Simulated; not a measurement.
The system is TaN.

```
CELL_PARAMETERS angstrom
3.04800 0.00000 0.00000
-1.52400 2.63965 0.00000
0.00000 0.00000 4.91800
ATOMIC_POSITIONS crystal
Ta 0.00000 0.00000 0.00000
Ta 0.00000 0.00000 0.50000
N 0.33333 0.66667 0.25000
N 0.66667 0.33333 0.75000
```

```yaml
Program: an electronic-structure code
Task: single point
Functional: PBE
Potentials_or_basis: built-in PAW
Cutoff: "420 eV (not typed: the program's choice for these potentials)"
k_mesh: 10 × 10 × 6
Occupations: fermi-dirac, width 0.05 eV
Spin: no spin polarisation
```

On this cell: pressure 59.4 GPa; largest force under 0.003 eV/Å; band gap on the k mesh none (metal or under the smearing width).

The same run follows on a disturbed copy (atoms moved at random, drawn with an rms of 0.05 Å):

```
Ta N
1.0
     3.04800    0.00000    0.00000
    -1.52400    2.63965    0.00000
     0.00000    0.00000    4.91800
Ta N
2 2
Direct
  0.01760 0.99478 0.99069
  0.00325 0.99967 0.49905
  0.32400 0.65994 0.25704
  0.66349 0.33394 0.74444
```

Q: What does the disturbed cell give?

A: The energy (extrapolated to zero smearing) moves by +24.5 meV/atom; pressure 60.8 GPa; largest force 2.024 eV/Å; band gap on the k mesh none (metal or under the smearing width).

Forces in eV/Å, atoms in the order of the input:
```
Ta  -0.803  0.077  1.856
Ta  -0.354 -0.100 -1.398
N    0.567  0.121 -0.809
N    0.591 -0.098  0.351
```

Stress tensor (GPa, compression positive):
```
 31.50   0.26  -0.50
  0.26  34.71  -0.64
 -0.50  -0.64 116.11
```

Caveats: the pressure on the cell as given is tens of GPa (some runs); the cell as given lies far from equilibrium (some runs).

Cost: of two timed runs behind this (PBE single point; inputs of 4 atoms), the shorter took 2.7 s of wall time and the longer 12 s, on one thread of Intel Xeon at 2.3 GHz. Launch command: `dft run input.yaml --threads 1 --pin off --max-ram 3584MiB --backend cpu --events-out ev --progress --plain --runs-dir out`. The hosts were shared, and the program was a development build.
